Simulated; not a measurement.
# VIr under changes of volume

One of the cells (14.004 Å³/atom); the others are scaled copies at fixed shape and fractional positions:

```xyz
2
Lattice="2.7697 0.0000 0.0000 0.0000 2.7697 0.0000 0.0000 0.0000 3.6510" Properties=species:S:1:pos:R:3 pbc="T T T"
Ir    0.0000    0.0000    0.0000
V     1.3849    1.3849    1.8255
```

| Quantity | Value |
| --- | --- |
| Program | unnamed code |
| Functional | PBE |
| Potentials or basis | built-in PAW |
| Cutoff | 420 eV (not typed: the program's choice for these potentials) |
| k mesh | 10 × 10 × 7 |
| Occupations | fermi-dirac, width 0.05 eV |
| Spin | collinear spin, ferromagnetic start |
| Starting moments | [0.6, 2.0] μB |

```tsv
volume (Å³/atom)	energy over the lowest point (meV/atom)	pressure (GPa)
13.164	35.20	16.8
13.444	12.29	9.8
13.724	?	?
14.004	0.00	-2.1
14.284	8.28	-7.1
14.564	24.82	-11.6
14.844	48.71	-15.5
```

Question: What does the run at 13.724 Å³/atom give?

Answer: Energy over the lowest point 0.97 meV/atom; pressure 3.5 GPa.

Worked out: A Birch-Murnaghan fit of order 3 (a polynomial in V^(-2/3)) to the other rows has its minimum at 13.89 Å³/atom with B0 = V·E''(V) = 274 GPa and B' = 4.6 at fixed shape and positions, which overstates the stiffness. It gives 0.97 meV/atom at 13.724 Å³/atom, against the run's 0.97, and -dE/dV = 3.4 GPa, against 3.5.

Energies are extrapolated to zero smearing.

Caveats: the starting moments weren't kept.

Run times: 7 timed runs behind this (PBE single point; inputs of 2 atoms) took 9.7 to 13 s of wall time each (median 12 s), on 2 threads of Intel Xeon at 2.7 GHz. Launch command: `dft run input.yaml --threads 2 --pin off --max-ram 5120MiB --backend cpu --events-out ev --progress --plain --runs-dir out`. The hosts were shared with other jobs. The program was a development build.
